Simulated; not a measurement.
GdAlO3:

```xyz
5
Lattice="3.7353 0.0000 0.0000 0.0000 3.7353 0.0000 0.0000 0.0000 3.7353" Properties=species:S:1:pos:R:3 pbc="T T T"
Gd    0.0000    0.0000    0.0000
Al    1.8677    1.8677    1.8677
O     1.8677    1.8677    0.0000
O     1.8677    0.0000    1.8677
O     0.0000    1.8677    1.8677
```

The cell comes from a database or a generator and needn't be the stable form of this composition.

Base run:

```yaml
Program: an electronic-structure code
Functional: PBEsol
Potentials_or_basis: built-in PAW
Cutoff: "420 eV (not typed: the program's choice for these potentials)"
k_mesh: 7 × 7 × 7
Occupations: fermi-dirac, width 0.05 eV
Spin: no spin polarisation
```

Its results: band gap on the k mesh none (metal or under the smearing width); pressure -7.5 GPa.

Question: The run is repeated on the same cell with these changes: spin from no spin polarisation to collinear spin, random start. What comes out?

Answer: Band gap on the k mesh 1.92 eV, indirect (least direct gap 1.96 eV); pressure -6.2 GPa; net moment -7.00 μB per cell; site moments Gd -6.88; Al +0.00; O -0.01 μB.

Caveats: without U or exact exchange the f levels are misplaced, which can close gaps and shift moments and volumes; the PAW data sets come from PBE, with cores solved anew for the run's functional, which leaves a small shift of forces and pressure; an odd number of electrons without spin polarisation forces a metal (some runs); a magnetic or distorted state may lie lower (some runs); odd divisions of the mesh miss points on the zone boundary, where band edges often lie, so the gap on the mesh can be too wide (some runs); spin-orbit coupling is left out, which moves the levels of the heavy elements (some runs); a cell with one magnetic atom can't hold antiferromagnetic order, which such compounds often take (some runs).

A k mesh can miss the band edges.

Of two timed runs behind this (PBEsol single point; inputs of 5 atoms), the shorter took 1 s of wall time and the longer 3 s, on 2 threads of Arm Neoverse V2. Launch command: `dft run input.yaml --threads 2 --pin off --max-ram 5632MiB --backend cpu --events-out ev --progress --plain --runs-dir out`. The hosts were shared with other jobs. The program was a development build.
